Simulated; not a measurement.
# GaAs: Si on a Ga site

Method: DFT LDA, scalar-relativistic, plane waves, PAW. (420 eV cutoff, 1×1×1 k-mesh, Gaussian smearing of 0.02 eV, collinear spin in charge 0 alone)

Host crystal, relaxed:

```cif
data_structure
_symmetry_space_group_name_H-M 'P 1'
_symmetry_Int_Tables_number 1
_cell_length_a 3.9622
_cell_length_b 3.9622
_cell_length_c 3.9622
_cell_angle_alpha 60.000
_cell_angle_beta 60.000
_cell_angle_gamma 60.000
_cell_volume 43.98
loop_
_atom_site_label
_atom_site_type_symbol
_atom_site_fract_x
_atom_site_fract_y
_atom_site_fract_z
_atom_site_occupancy
Ga1 Ga 0.00000 0.00000 0.00000 1
As1 As 0.75000 0.75000 0.75000 1
```

Supercell of 32 atoms, rows in host cell vectors: 1 -3 1; -3 1 1; 1 1 -3. Atoms relax at the host's cell from a start displaced at random by 0.06 Å near the defect, so other minima may exist. The cell is small, so energies carry finite-size errors of tenths of an eV. The zone centre alone is far too coarse a mesh for this cell, so the numbers show that error and aren't the defect's converged properties. The host's Kohn–Sham gap is 0.49 eV.

Defect: Si on a Ga site, charge 0.

Command:

```bash
dft run input.yaml --threads 4 --pin off --max-ram 8192MiB --backend cpu --events-out ev --progress --plain --runs-dir out
```

The input:

```yaml
crystal:
  lattice:
    - [-5.603381592, 5.603381592, -5.603381592]
    - [5.603381592, -5.603381592, -5.603381592]
    - [-5.603381592, -5.603381592, 5.603381592]
  atoms:
    - { symbol: Si, position: [0.2369454947, 0.7493190492, 0.000638254], spin: 0.2 }
    - { symbol: Ga, position: [0.0, 0.75, 0.25] }
    - { symbol: Ga, position: [0.75, 0.75, 0.5] }
    - { symbol: Ga, position: [0.5, 0.5, 0.0] }
    - { symbol: Ga, position: [0.5, 0.75, 0.75] }
    - { symbol: Ga, position: [0.25, 0.5, 0.25] }
    - { symbol: Ga, position: [0.0, 0.5, 0.5] }
    - { symbol: Ga, position: [0.75, 0.25, 0.0] }
    - { symbol: Ga, position: [0.75, 0.5, 0.75] }
    - { symbol: Ga, position: [0.5, 0.25, 0.25] }
    - { symbol: Ga, position: [0.25, 0.25, 0.5] }
    - { symbol: Ga, position: [0.0, 0.0, 0.0] }
    - { symbol: Ga, position: [0.0, 0.25, 0.75] }
    - { symbol: Ga, position: [0.75, 0.0, 0.25] }
    - { symbol: Ga, position: [0.5, 0.0, 0.5] }
    - { symbol: Ga, position: [0.25, 0.0, 0.75] }
    - { symbol: As, position: [0.517322345, 0.0041845009, 0.2550733264], spin: 0.2 }
    - { symbol: As, position: [0.25, 1.0, 0.5] }
    - { symbol: As, position: [1.0, 1.0, 0.75] }
    - { symbol: As, position: [0.75, 0.75, 0.25] }
    - { symbol: As, position: [0.75, 1.0, 1.0] }
    - { symbol: As, position: [0.5, 0.75, 0.5] }
    - { symbol: As, position: [0.2461696773, 0.7523502935, 0.7511159692], spin: 0.2 }
    - { symbol: As, position: [0.0, 0.5, 0.25] }
    - { symbol: As, position: [0.9820950456, 0.7506711979, 0.9878252278], spin: 0.2 }
    - { symbol: As, position: [0.75, 0.5, 0.5] }
    - { symbol: As, position: [0.5, 0.5, 0.75] }
    - { symbol: As, position: [0.25, 0.25, 0.25] }
    - { symbol: As, position: [0.2542930583, 0.5049641964, 0.0006162382], spin: 0.2 }
    - { symbol: As, position: [1.0, 0.25, 0.5] }
    - { symbol: As, position: [0.75, 0.25, 0.75] }
    - { symbol: As, position: [0.5, 0.25, 0.0] }
  host:
    lattice:
      - [0.0, 2.801690796, 2.801690796]
      - [2.801690796, 0.0, 2.801690796]
      - [2.801690796, 2.801690796, 0.0]
    atoms:
      - { symbol: Ga, position: [0.0, 0.0, 0.0] }
      - { symbol: As, position: [0.75, 0.75, 0.75] }
basis:
  ecutwfc: 420
  xc_grid: 2
kpoints:
  mp_grid: { grid: [1, 1, 1], shift: [0.0, 0.0, 0.0] }
hamiltonian:
  xc: lda
scf:
  occupations: { method: gaussian, width: 0.02 }
output:
  forces: true
  stress: false
  eigenvalues: true
  populations: true
  charged_corrections:
    defect_position: [0.25, 0.75, 0.0]
    epsilon: [[15.8256, 0.0, 0.0], [0.0, 15.8256, 0.0], [0.0, 0.0, 15.8256]]
magnetization:
  spin_polarized: true
relax:
  adjacent_minimum: "off"
  f_tol: 0.025
  max_steps: 45
```

From the output:

```
Warning: RAYON_NUM_THREADS=4 ignored (pool sized by the plan → 4); use --threads N
Crystal: 32 atoms, lattice volume = 703.737 Å³
Basis set: ecut = 420 eV, 13811 PW (Γ), exchange–correlation on 144×144×144 points (8 copies of the dense FFT grid, shifted against one another)
Bands: 264, of which v1, the nominal top of the filled ones, is band 220 counted from 1 (219 counted from 0)
Symmetry: 1 space group operations
Space group: P1 (ITA 1), of the structure as read, at distance tolerance 8.9e-5 Å
k-points: 1
relax step   1: F+E_penalty+E_count = -132596.13908862 eV  Δ(F+E_penalty+E_count) = +0.000e0 eV  max|allowed force component| = 1.819e0 eV/Å  Δτ_max = 0.0000 Å
relax step   2: F+E_penalty+E_count = -132596.63421056 eV  Δ(F+E_penalty+E_count) = -4.951e-1 eV  max|allowed force component| = 3.810e-1 eV/Å  Δτ_max = 0.1989 Å
relax step   3: F+E_penalty+E_count = -132596.69831225 eV  Δ(F+E_penalty+E_count) = -6.410e-2 eV  max|allowed force component| = 2.899e-2 eV/Å  Δτ_max = 0.0661 Å
relax step   4: F+E_penalty+E_count = -132596.69927539 eV  Δ(F+E_penalty+E_count) = -9.631e-4 eV  max|allowed force component| = 3.852e-3 eV/Å  Δτ_max = 0.0081 Å
SCF converged after 6 iterations
Free energy (F): -132596.699275 eV
E sigma→0 (E₀):  -132596.695283 eV
Fermi energy:    8.629770 eV
```

The relaxation gained 0.56 eV in 4 steps. It took 64 s on 4 threads of Intel(R) Xeon(R) Processor @ 2.70GHz (shared host), peak memory 1.4 GiB.